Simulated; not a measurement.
# TiPd: the effect of functional

TiPd:

```xyz
2
Lattice="3.1587 0.0000 0.0000 0.0000 3.1587 0.0000 0.0000 0.0000 3.1587" Properties=species:S:1:pos:R:3 pbc="T T T"
Pd    0.0000    0.0000    0.0000
Ti    1.5793    1.5793    1.5793
```

The cell isn't the ideal one: volume scaled by 0.98.

Alike in all runs:

* Program: an electronic-structure code
* Task: single point
* Potentials or basis: built-in PAW
* k mesh: 8 × 8 × 8
* Occupations: fermi-dirac, width 0.05 eV
* Spin: no spin polarisation

```tsv
functional	cutoff	pressure (GPa)
LDA	420 eV (not typed: the program's choice for these potentials)	-8.8
PBEsol	420 eV (not typed: the program's choice for these potentials)	-3.9
r2SCAN	500 eV (not typed: the program's choice for these potentials)	?
```

Question: What does the run with functional r2SCAN give?

Answer: Pressure -0.4 GPa.

Caveats: the PAW data sets come from PBE, with cores solved anew for the run's functional, which leaves a small shift of forces and pressure.

Wall times with 2 atoms in the input: PBEsol single point, 3.1 s; LDA single point, 4.7 s; r2SCAN single point, 6.2 s. They ran on 2 threads of Intel Xeon at 2.5 GHz (Skylake/Cascade Lake). Each time covers all that its run computed. The hosts were shared, and the program was a development build.
